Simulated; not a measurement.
Here is a calculation.

input.yaml

```yaml
crystal:
  lattice:
    - [5.1340115123, 0.0, 0.0]
    - [0.0, 3.59888445, 0.0]
    - [-1.205881944, 0.0, 9.0894540011]
  atoms:
    - { symbol: Hf, position: [0.71441515, 0.25, 0.34864046] }
    - { symbol: Hf, position: [0.28558485, 0.75, 0.65135954] }
    - { symbol: S, position: [0.47284278, 0.75, 0.17804855] }
    - { symbol: S, position: [0.52715722, 0.25, 0.82195145] }
    - { symbol: S, position: [0.76229764, 0.75, 0.55190101] }
    - { symbol: S, position: [0.23770236, 0.25, 0.44809899] }
    - { symbol: S, position: [0.12427096, 0.25, 0.82181522] }
    - { symbol: S, position: [0.87572904, 0.75, 0.17818478] }
kpoints:
  mp_grid: { grid: [5, 7, 3] }
  band_path:
    path:
      - [0.0, 0.0, 0.0]
      - [0.0, 0.0, 0.5]
      - [-0.4713328177, 0.0, 0.6107071406]
      - [-0.5, 0.0, 0.5]
      - [-0.5, 0.5, 0.5]
      - [-0.5286671823, 0.5, 0.3892928594]
      - [-0.5, 0.5, 0.0]
      - [-0.5, 0.0, 0.0]
    npoints: 8
scf:
  occupations: { method: fermi_dirac, width: 0.05 }
hamiltonian:
  xc: pbesol
  pseudopotentials: { kind: all_electron, lapw: { basis_error: 0.002 } }
output:
  forces: true
  stress: true
  eigenvalues: true
```

Potentials or basis: all-electron LAPW, scalar-relativistic.

Run with:

```console
$ dft run input.yaml --threads 4 --pin off --max-ram 12288MiB --backend cpu --events-out ev --progress --plain --runs-dir out
```

Task: What does it give for the largest force?

Result: 0.340 eV/Å.

Task: Estimate the pressure.

Result: -1.5 GPa.

Task: What does it give for the band gap on the k mesh?

Result: 1.00 eV, indirect (least direct gap 1.04 eV).

Levels at the corners of the path, in eV from the valence-band top:
```
point  band 82  band 83  band 84  band 85  band 86  band 87
    Γ    -0.29    -0.12     0.00     1.07     1.74     3.73
    Y    -0.30    -0.17    -0.03     1.00     1.81     3.70
    H    -0.48    -0.24    -0.21     1.45     1.58     1.80
    C    -0.56    -0.25    -0.22     1.42     1.60     1.80
    E    -1.56    -1.09    -1.09     1.79     1.79     3.59
   M1    -1.56    -1.08    -1.08     1.82     1.82     3.54
    A    -1.63    -0.99    -0.99     1.78     1.78     3.51
    X    -0.23    -0.20    -0.16     1.42     1.60     1.78
```

Caveat: spin-orbit coupling is left out, which moves the levels of the heavy elements; this functional lacks dispersion, which binds the layers, so the pressure and a relaxed spacing across them are unreliable.

**The experiment to reproduce.**

“Insulator-to-superconductor transition in quasi-one-dimensional HfS3 under pressure”, 2021, arxiv:2111.02060 reports, for a bulk crystal of HfS3: band gap 2.45 eV (optical).

A measured gap of HfS3 is 2.45 eV (optical; “Insulator-to-superconductor transition in quasi-one-dimensional HfS3 under pressure”, 2021, arxiv:2111.02060); the calculated 1.00 eV misses it by -1.45 eV. So large a miss can be the level of theory's own, or it may mean another phase, state or a wrong row. Spin-orbit coupling on Hf is left out. The value is that of PBEsol, without temperature or zero-point motion. Semilocal functionals fall short of measured gaps as a rule. The cell is a database's relaxed one, not the measured one, which moves gaps too.

The PBEsol band structure behind this (8 atoms in its input) took 67 s (wall time) on 4 threads of AMD EPYC 7R43 (Zen 3), with a peak memory of 1 GiB. The host was shared, so the time is rough. The program was a development build.
